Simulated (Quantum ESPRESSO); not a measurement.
A calculation with Quantum ESPRESSO 7.5 of HfOs (ASE script, Cartesian positions):

File run.py:

```python
import numpy as np
from ase.calculators.espresso import Espresso, EspressoProfile
from ase.io import read

atoms = read('HfOs.xyz')

input_data = {
    'control': {'calculation': 'scf', 'prefix': 'pwscf', 'outdir': './tmp', 'tprnfor': True, 'tstress': True, 'disk_io': 'nowf'},
    'system': {'ecutwfc': 60.0, 'ecutrho': 440.0, 'nbnd': 21, 'occupations': 'smearing', 'smearing': 'fd', 'degauss': 0.00367493},
    'electrons': {'conv_thr': 4e-10, 'electron_maxstep': 120, 'mixing_beta': 0.5},
}
pseudopotentials = {'Hf': 'Hf-sp.oncvpsp.upf', 'Os': 'Os_pbe_v1.2.uspp.F.UPF'}
profile = EspressoProfile(command='pw.x', pseudo_dir='pseudo')
dft = Espresso(profile=profile, input_data=input_data, pseudopotentials=pseudopotentials, kpts=(8, 8, 8), koffset=(0, 0, 0))
atoms.calc = dft

print(f'energy {atoms.get_potential_energy():.8f} eV')
print('forces (eV/A)')
print(np.round(atoms.get_forces(), 6))
print('stress (eV/A^3, Voigt)')
print(np.round(atoms.get_stress(), 8))
print(f'Fermi level {dft.get_fermi_level():.4f} eV')
```

Contents of HfOs.xyz:

```xyz
2
Lattice="3.2390000000 0.0000000000 0.0000000000 0.0000000000 3.2390000000 0.0000000000 0.0000000000 0.0000000000 3.2390000000" Properties=species:S:1:pos:R:3 pbc="T T T"
Os     1.6195000000      1.6195000000      1.6195000000
Hf     0.0000000000      0.0000000000      0.0000000000
```

Potentials or basis: SSSP 1.3 efficiency PBE.

The run is started by

```console
$ OMP_NUM_THREADS=1 python run.py
```

Question: Write the same calculation in another form: native input, structure typed inline.

Answer: As run:

The input pw.in:

```
&CONTROL
  calculation = 'scf'
  prefix = 'pwscf'
  outdir = './tmp'
  pseudo_dir = './pseudo'
  tprnfor = .true.
  tstress = .true.
  disk_io = 'nowf'
/
&SYSTEM
  ibrav = 0
  nat = 2
  ntyp = 2
  ecutwfc = 60
  ecutrho = 440
  nbnd = 21
  occupations = 'smearing'
  smearing = 'fd'
  degauss = 0.00367493
/
&ELECTRONS
  conv_thr = 4d-10
  electron_maxstep = 120
  mixing_beta = 0.5
/
ATOMIC_SPECIES
Os   190.2300 Os_pbe_v1.2.uspp.F.UPF
Hf   178.4900 Hf-sp.oncvpsp.upf
CELL_PARAMETERS angstrom
   3.2390000000    0.0000000000    0.0000000000
   0.0000000000    3.2390000000    0.0000000000
   0.0000000000    0.0000000000    3.2390000000
ATOMIC_POSITIONS crystal
Os     0.5000000000    0.5000000000    0.5000000000
Hf     0.0000000000    0.0000000000    0.0000000000
K_POINTS automatic
8 8 8 0 0 0
```

Potentials or basis: SSSP 1.3 efficiency PBE.

The run is started by

```console
$ OMP_NUM_THREADS=1 pw.x -in pw.in > pw.out
```

Both were run:

|  | ASE script, Cartesian positions | native input, structure typed inline |
| --- | --- | --- |
| Pressure | 4.3 GPa | 4.3 GPa |
| Band gap on the k mesh | none (metal or under the smearing width) | none (metal or under the smearing width) |

Keys that steer only the numerical path or the files written may differ.

Time and hardware: of two timed runs behind this (PBE single point; inputs of 2 atoms), the shorter needed 26 s of wall time and the longer 27 s, on one thread of Arm Neoverse V2. The hosts were shared, so the times are rough.
